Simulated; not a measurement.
The system is KNbO3.

```
CELL_PARAMETERS angstrom
4.02918 0.00000 0.00000
0.00000 4.02918 0.00000
0.00000 0.00000 4.02918
ATOMIC_POSITIONS crystal
Nb 0.50000 0.50000 0.50000
K 0.00000 0.00000 0.00000
O 0.50000 0.50000 0.00000
O 0.50000 0.00000 0.50000
O 0.00000 0.50000 0.50000
```

Measurements of this composition are mostly on another form, of space group No. 38.

A run of the program on this cell left the log below. Logs are shortened: lines on timing, memory, paths and dates and some standing lists are left out, and cuts for length are marked.

```text
Warning: RAYON_NUM_THREADS=2 ignored (pool sized by the plan → 2); use --threads N
Engine: dft, aarch64-unknown-linux-gnu
Pseudopotentials: kind: paw
Pseudopotential: Nb, paw, valence charge 13, recommended cutoff 420 eV (normal), Nb.paw
Pseudopotential: K, paw, valence charge 9, recommended cutoff 420 eV (normal), K.paw
Pseudopotential: O, paw, valence charge 6, recommended cutoff 420 eV (normal), O.paw
Functional definition: PBE
  parameter kappa = 0.804
  parameter beta = 0.06672455060314922
  exchange = pbe_x(kappa = kappa, mu = beta*pi^2/3)
  correlation = pbe_c(beta = beta)
Crystal: 5 atoms, lattice volume = 65.411 Å³
Basis set: ecut = 420 eV, 1309 PW (Γ), exchange–correlation on 54×54×54 points (8 copies of the dense FFT grid, shifted against one another)
Bands: 25, of which v1, the nominal top of the filled ones, is band 20 counted from 1 (19 counted from 0)
Symmetry: 48 space group operations
Space group: Pm-3m (ITA 221), of the structure as read, at distance tolerance 4.0e-5 Å
k-points: 20 of 343
Non-local potential: Nb, projectors of the file, l = 0: 3, l = 1: 2, l = 2: 2, l = 3: 1
Non-local potential: K, projectors of the file, l = 0: 3, l = 1: 2, l = 2: 2
Non-local potential: O, projectors of the file, l = 0: 2, l = 1: 2, l = 2: 1
PAW form: soft (Blöchl's): semilocal exchange-correlation on the pseudo side does not see the compensation charge
PAW one-centre angular grid: Nb, 590 points (default); XC on 64 Gauss nodes
PAW one-centre angular grid: K, 110 points (default); XC on 64 Gauss nodes
PAW one-centre angular grid: O, 110 points (default); XC on 64 Gauss nodes
Initial density: superposition of atomic densities (neutral atoms: chi_scale 0, normalization atom), corrected by the library's trained network
Initial wavefunctions: pseudopotential atomic-orbital guess
Functional: x = pbe(κ = 0.804, μ = 0.2195149727645171), c = pbe(β = 0.06672455060314922)
SCF iter   1: F=—  HF=-7797.525183 eV  |F-HF|=—  |Δ(HF+E_count)|=         —  Δρ=1.26e-3  dr2=2.21e-4  ethr=1.77e-3  ⟨swp⟩=6.0  Hψ=2443  notcnv=0
preconditioner: auto → Resta (q_TF=auto, 2.514 Å⁻¹)  ε∞=5.3  [insulator: Δε(μ)=1.586 eV  Ē_g=12.181 eV  σ=0.050 eV  W_gap=1.00  n_scr=18 (ndim 8)  ℏωp=25.1 eV  f_vac=0.016  D(μ)=0.00/eV (n_scr^D=0)  ε∞_Penn≈5.3]
SCF iter   2: F=—  HF=-7797.525508 eV  |F-HF|=—  |Δ(HF+E_count)|=   3.25e-4  Δρ=6.56e-4  dr2=9.15e-5  ethr=5.53e-7  ⟨swp⟩=2.0  Hψ=1060  notcnv=0
SCF iter   3: F=—  HF=-7797.526482 eV  |F-HF|=—  |Δ(HF+E_count)|=   9.74e-4  Δρ=4.19e-4  dr2=1.09e-4  ethr=2.29e-7  ⟨swp⟩=2.0  Hψ=778  notcnv=0
SCF iter   4: F=—  HF=-7797.526463 eV  |F-HF|=—  |Δ(HF+E_count)|=   1.87e-5  Δρ=6.01e-5  dr2=2.45e-6  ethr=2.29e-7  ⟨swp⟩=2.2  Hψ=682  notcnv=0
SCF iter   5: F=—  HF=-7797.526464 eV  |F-HF|=—  |Δ(HF+E_count)|=   3.58e-7  Δρ=1.89e-5  dr2=2.99e-7  ethr=6.11e-9  ⟨swp⟩=2.0  Hψ=817  notcnv=0
SCF iter   6: F=—  HF=-7797.526464 eV  |F-HF|=—  |Δ(HF+E_count)|=   9.63e-8  Δρ=1.32e-5  dr2=1.73e-7  ethr=2.50e-10  ⟨swp⟩=9.8  Hψ=2974  notcnv=0
SCF iter   7: F=-7797.526464 eV  HF=-7797.526464 eV  |F-HF|=2.04e-8  |Δ(HF+E_count)|=   1.76e-8  Δρ=5.03e-6  dr2=2.52e-8  ethr=2.50e-10  ⟨swp⟩=6.2  Hψ=2848  notcnv=0
SCF 1 converged in 7 iterations: F = -7797.526464 eV  dr2 = 2.52e-8
  greatest PAW one-centre occupation: 0.999 electrons in one spin orbital (limit 2), on the Nb atom at site 0 (counted from 0), in its partial waves of l = 0
SCF converged after 7 iterations
Free energy (F): -7797.526464 eV
Harris-Foulkes:  -7797.526464 eV  (|F-HF|=2.04e-8)
Internal energy: -7797.526464 eV  (E = F + TS)
E sigma→0 (E₀):  -7797.526464 eV
Entropy (-TS):   -0.000000 eV (-0.000 meV/atom)
Fermi energy:    8.900861 eV
--- Per-component energies (eV) ---
  E_band       = -232.432679
  E_kinetic    = 1173.157510
  E_local      = -2401.878263  (includes V_loc(G=0)·N_el)
  E_nonlocal   = 269.963798
  E_hartree    = 814.356499
  E_xc         = -533.326710
  E_vxc        = -661.840406  (∫ρ·V_xc dr)
  E_paw        = -4327.096338  (= ΣΔE_a)
  E_vpaw       = -240.557289  (= ΣTr[D̂ρ^β])
  E_aug_tail   = 0.007249  (compensation charges beyond the density's cutoff)
  E_ewald      = -2792.710208
  E_smearing   = -0.000000  (= −TS)
  E_closure    = 0.000000  (closes the sum)
  Σ components = -7797.526464   (vs F -7797.526464, Δ=0.00e0)
--- Forces (eV/Å), atoms counted from 1 ---
  atom   1  Nb     0.00000000     0.00000000    -0.00000000
  atom   2  K     -0.00000000     0.00000000    -0.00000000
  atom   3  O      0.00000000    -0.00000000     0.00000000
  atom   4  O      0.00000000    -0.00000000     0.00000000
  atom   5  O      0.00000000     0.00000000     0.00000000
  max |Σ_I F_I| component: 9.27e-29 eV/Å
--- Stress (GPa, compression-positive) ---
       -0.362234       0.000000       0.000000
       -0.000000      -0.362234       0.000000
        0.000000       0.000000      -0.362234
  P = ⅓ Tr σ = -0.3622 GPa (-3.622 kbar)
--- Band table (eV; the first three rows and the last of 20) ---
  k-point 0: bands = ["-46.8507", "-22.9060", "-22.9060", "-22.9060", "-19.2137", "-8.9803", "-8.5432", "-8.5432", "-2.7509", "-2.7509", "-2.7509", "5.8976", "5.8976", "5.8976", "7.0975", "7.0975", "7.0975", "7.4742", "7.4742", "7.4742", "9.6545", "9.6545", "9.6545", "13.3071", "13.3071"]
  k-point 1: bands = ["-46.8504", "-22.9297", "-22.9052", "-22.9052", "-19.2090", "-8.9389", "-8.5393", "-8.4291", "-2.7446", "-2.7446", "-2.7277", "5.4294", "5.8661", "5.8661", "6.7902", "6.7902", "6.9584", "7.0132", "7.3875", "7.3875", "9.6744", "10.2346", "10.2346", "13.3103", "14.0735"]
  k-point 2: bands = ["-46.8497", "-22.9821", "-22.9033", "-22.9033", "-19.1987", "-8.9240", "-8.5305", "-8.0655", "-2.7306", "-2.7306", "-2.6752", "4.2069", "5.7742", "5.7742", "6.2793", "6.2793", "6.3920", "6.8325", "7.3221", "7.3221", "9.7198", "11.2926", "11.2926", "13.3171", "15.1681"]
  k-point 19: bands = ["-46.8457", "-23.0123", "-23.0121", "-23.0121", "-19.1679", "-7.7229", "-7.6854", "-7.6854", "-2.9532", "-2.9532", "-2.9171", "3.0343", "3.0343", "3.8178", "4.3165", "4.3901", "4.3901", "8.0236", "8.0236", "8.0719", "13.1457", "13.1769", "13.1769", "17.1884", "17.1884"]
```

Problem. What input gives this log?

Solution. Single point with PBE, no spin polarisation. The files as run (others can give the same):

input.yaml
```yaml
crystal:
  lattice:
    - [4.02918278, 0.0, 0.0]
    - [0.0, 4.02918278, 0.0]
    - [0.0, 0.0, 4.02918278]
  atoms:
    - { symbol: Nb, position: [0.5, 0.5, 0.5] }
    - { symbol: K, position: [0.0, 0.0, 0.0] }
    - { symbol: O, position: [0.5, 0.5, 0.0] }
    - { symbol: O, position: [0.5, 0.0, 0.5] }
    - { symbol: O, position: [0.0, 0.5, 0.5] }
hamiltonian:
  xc: pbe
  pseudopotentials: { kind: paw }
kpoints:
  mp_grid: { grid: [7, 7, 7] }
scf:
  occupations: { method: fermi_dirac, width: 0.05 }
output:
  forces: true
  stress: true
  eigenvalues: true
  write_density: true
  write_potential: true
  elf: true
  volumetric_format: npy
```

Potentials or basis: built-in PAW.
Command:
```bash
$ dft run input.yaml --threads 2 --pin off --max-ram 5120MiB --backend cpu --events-out ev --progress --plain --runs-dir out
```

Caveat: odd divisions of the mesh miss points on the zone boundary, where band edges often lie, so the gap on the mesh can be too wide; the pressure holds a Pulay correction of +0.5 GPa for the finite cutoff.
